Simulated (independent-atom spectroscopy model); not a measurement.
Microprobe k-ratios of K₂ZnH₈N₄

Material: K₂ZnH₈N₄, density 1.908 g/cm³ (from a DFT-relaxed cell). Simulated microprobe data: single-scattering Monte Carlo (8000 tracks, Dirac elastic cross sections, Joy-Luo stopping), k-ratios against notional pure-element standards, absorption on the way out, no fluorescence or Coster-Kronig feeding. H to Be give no line. Absorption of lines under 1 keV comes from tables that are poor there, so their k-ratios are uncertain by tens of per cent; lines near an edge of the matrix are ill-defined too.

Beam 15 keV at normal incidence, take-off angle 52.5°.

```
 line  mass share (%)  k-ratio  k / mass fraction  escaping fraction  mean depth (nm)
 K Kα            37.7    0.336               0.89               0.95              790
Zn Kα            31.5    0.251               0.80               0.99              490
 N Kα            27.0   0.0508               0.19               0.11              950
```

Run: 0.64 s of CPU time on 1 thread of Intel(R) Xeon(R) Processor @ 2.60GHz (shared host), peak memory 0.87 GiB. The time includes the standards where they had not yet been cached.
